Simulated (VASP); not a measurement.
## Cu2O (Cuprite): relaxation of cell and atoms with AM05

Crystal: Cu2O (Cuprite).

```
CELL_PARAMETERS angstrom
4.26000 0.00000 0.00000
0.00000 4.26000 0.00000
0.00000 0.00000 4.26000
ATOMIC_POSITIONS crystal
Cu 0.75000 0.25000 0.75000
Cu 0.75000 0.75000 0.25000
Cu 0.25000 0.75000 0.75000
Cu 0.25000 0.25000 0.25000
O 0.50000 0.50000 0.50000
O 0.00000 0.00000 0.00000
```

```yaml
Program: VASP 6.6.1
Task: relaxation of cell and atoms
Functional: AM05
Potentials_or_basis: VASP PAW PBE potentials, release 64 (Cu, O)
Cutoff: 600 eV
k_mesh: 6 × 6 × 6
Occupations: fermi-dirac, width 0.05 eV
Spin: no spin polarisation
Further_INCAR_settings: ALGO = Normal; EDIFF = 1e-06; IBRION = 2; EDIFFG = -0.02; NSW = 60; ISIF = 3
```

```
Relaxed volume                         : 12.67 Å³/atom
Relaxed cell                           : a = 4.237 Å, b = 4.237 Å, c = 4.237 Å, α = 90.00°, β = 90.00°, γ = 90.00°
Space group after relaxing (to 0.05 Å) : Pn-3m (No. 224)
Energy gained by relaxing              : 1.3 meV/atom
Ionic steps                            : 3
Pressure after relaxing                : 0.0 GPa
Band gap on the k mesh                 : 0.55 eV, direct
```

The path:
```csv
step,energy change (eV),largest force (eV/Å),pressure (GPa),volume (Å³)
1,0.0000,0.0000,-2.02,77.31
2,-0.0065,0.0000,0.91,75.51
3,-0.0080,0.0000,0.01,76.05
```

Final structure:
```cif
data_structure
_symmetry_space_group_name_H-M 'P 1'
_symmetry_Int_Tables_number 1
_cell_length_a 4.2367
_cell_length_b 4.2367
_cell_length_c 4.2367
_cell_angle_alpha 90.000
_cell_angle_beta 90.000
_cell_angle_gamma 90.000
_cell_volume 76.05
loop_
_atom_site_label
_atom_site_type_symbol
_atom_site_fract_x
_atom_site_fract_y
_atom_site_fract_z
_atom_site_occupancy
Cu1 Cu 0.75000 0.25000 0.75000 1
Cu2 Cu 0.75000 0.75000 0.25000 1
Cu3 Cu 0.25000 0.75000 0.75000 1
Cu4 Cu 0.25000 0.25000 0.25000 1
O1 O 0.50000 0.50000 0.50000 1
O2 O 0.00000 0.00000 0.00000 1
```

Levels at points of the mesh, in eV from the valence-band top:
| k point | band 25 | band 26 | band 27 | band 28 | band 29 | band 30 | band 31 | band 32 |
| --- | --- | --- | --- | --- | --- | --- | --- | --- |
| (0.00, 0.00, 0.00) | -1.62 | 0.00 | 0.00 | 0.00 | 0.55 | 1.15 | 1.15 | 8.03 |
| (0.50, 0.00, 0.00) | -1.22 | -1.22 | -0.41 | -0.41 | 2.29 | 2.29 | 4.20 | 4.20 |
| (0.50, 0.50, 0.00) | -1.24 | -1.24 | -0.68 | -0.68 | 1.90 | 1.90 | 3.87 | 3.87 |
| (0.50, 0.50, 0.50) | -1.04 | -0.58 | -0.58 | -0.58 | 2.40 | 2.40 | 2.40 | 4.93 |

Wall time 88 s on 1 thread of Intel(R) Xeon(R) 6975P-C (Granite Rapids), with other jobs on the host, peak memory 0.23 GiB.

Caveat: the PAW data sets were made with another functional, which shifts forces and pressure a little. A k mesh can miss the band edges.
